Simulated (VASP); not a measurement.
# BeSe: forms and broadenings of the independent-particle spectrum

BeSe, F-43m (no. 216), 2 atoms in the cell. PBE, independent-particle dielectric function; PAW potentials Se, Be (PBE set).

## Input

INCAR.step1:
```
PREC     = Accurate       # precision mode
ENCUT    = 290            # plane-wave cutoff, eV
ISMEAR   = 0              # smearing method
SIGMA    = 0.02           # smearing width, eV
EDIFF    = 1E-8           # SCF threshold, eV
LASPH    = T              # aspherical terms in the spheres
KPAR     = 4            
LWAVE    = F              # write WAVECAR
LCHARG   = F              # write CHGCAR
LEPSILON = T              # dielectric tensor by DFPT
```

INCAR.step2, as INCAR.step1 but for:
```
- LWAVE = F
- LEPSILON = T
+ LWAVE = T
+ NBANDS = 36
```

INCAR.step3, as INCAR.step2 but for:
```
- EDIFF = 1E-8
- LWAVE = T
+ EDIFF = 1E-7
+ LWAVE = F
+ LOPTICS = T
+ NEDOS = 2000
+ CSHIFT = 0.1
+ ALGO = None
+ NELM = 1
+ ISTART = 1
```

INCAR.step4, as INCAR.step3 but for:
```
+ LNABLA = T
```

INCAR.step5, as INCAR.step4 but for:
```
- LNABLA = T
+ LPEAD = T
+ IPEAD = 2
```

INCAR.step6, as INCAR.step5 but for:
```
- IPEAD = 2
+ IPEAD = 1
```

INCAR.step7 changes the same tag again: IPEAD = 4.

INCAR.step8, as INCAR.step7 but for:
```
- CSHIFT = 0.1
- LPEAD = T
- IPEAD = 4
+ CSHIFT = 0.3
```

INCAR.step9, as INCAR.step8 but for:
```
- CSHIFT = 0.3
+ CSHIFT = 0.2
```

INCAR.step10 changes the same tag again: CSHIFT = 0.05.

INCAR.step11, as INCAR.step10 but for:
```
- ISMEAR = 0
- CSHIFT = 0.05
+ ISMEAR = -5
+ CSHIFT = 0.1
```

INCAR.step12, as INCAR.step11 but for:
```
- ISMEAR = -5
- SIGMA = 0.02
+ ISMEAR = 0
+ SIGMA = 0.2
```

INCAR.step13, as INCAR.step12 but for:
```
- SIGMA = 0.2
+ SIGMA = 0.02
+ OMEGAMAX = 12
```

INCAR.step14, as INCAR.step13 but for:
```
- OMEGAMAX = 12
+ OMEGAMAX = 60
```

KPOINTS:
```
k-points
0
Gamma
  10 10 10
```

POSCAR:
```
BeSe
1.0
    0.0000000000      2.5350000000      2.5350000000
    2.5350000000      0.0000000000      2.5350000000
    2.5350000000      2.5350000000      0.0000000000
Se Be
1 1
Direct
    0.7500000000      0.7500000000      0.7500000000
    0.0000000000      0.0000000000      0.0000000000
```

Commands (each step's output is kept before the next begins):
```
cat potpaw_PBE.64/Se/POTCAR potpaw_PBE.64/Be/POTCAR > POTCAR
cp INCAR.step1 INCAR
mpirun -np 4 vasp_std > vasp.out
rm WAVECAR CHG
cp INCAR.step2 INCAR
mpirun -np 4 vasp_std > vasp.out
cp INCAR.step3 INCAR
mpirun -np 4 vasp_std > vasp.out
cp INCAR.step4 INCAR
mpirun -np 4 vasp_std > vasp.out
cp INCAR.step5 INCAR
mpirun -np 4 vasp_std > vasp.out
cp INCAR.step6 INCAR
mpirun -np 4 vasp_std > vasp.out
cp INCAR.step7 INCAR
mpirun -np 4 vasp_std > vasp.out
cp INCAR.step8 INCAR
mpirun -np 4 vasp_std > vasp.out
cp INCAR.step9 INCAR
mpirun -np 4 vasp_std > vasp.out
cp INCAR.step10 INCAR
mpirun -np 4 vasp_std > vasp.out
cp INCAR.step11 INCAR
mpirun -np 4 vasp_std > vasp.out
cp INCAR.step12 INCAR
mpirun -np 4 vasp_std > vasp.out
cp INCAR.step13 INCAR
mpirun -np 4 vasp_std > vasp.out
cp INCAR.step14 INCAR
mpirun -np 4 vasp_std > vasp.out
```

## Result

- Direct gap on the mesh (eV): 4.69
- Gap on the mesh (eV): 2.52
- Bands: 36

One ground state, settings moved in the last step alone:

| Settings | ε at zero frequency | Mean energy of the absorption, weighted by Im ε (eV) | Time (s) |
|---|---|---|---|
| longitudinal form, CSHIFT 0.1 | 6.51 | 7.15 | 3 |
| transversal form (LNABLA) | 6.57 | 7.15 | 3 |
| finite differences (LPEAD), order 2 | 6.47 | 7.18 | 4 |
| finite differences (LPEAD), order 1 | 6.29 | 7.28 | 3 |
| finite differences (LPEAD), order 4 | 6.50 | 7.15 | 5 |
| CSHIFT 0.3 | 6.50 | 7.13 | 3 |
| CSHIFT 0.2 | 6.51 | 7.14 | 3 |
| tetrahedron method | 6.40 | 7.28 | 3 |
| SIGMA 0.2 | 6.52 | 7.14 | 3 |
| OMEGAMAX 12, which cuts the spectrum short | 6.23 | 7.12 | 3 |
| OMEGAMAX 60 | 6.51 | 7.15 | 3 |

The mean energy covers the spectrum up to 12 eV.

On the same mesh, density-functional perturbation theory with local fields gives ε = 6.10.

Limits: The 10×10×10 mesh is coarse for a spectrum: peaks stand apart that a denser mesh merges.

VASP 6.6.1 took 84 s on 4 cores (AMD EPYC 9R45 (Zen 5)), a shared host.
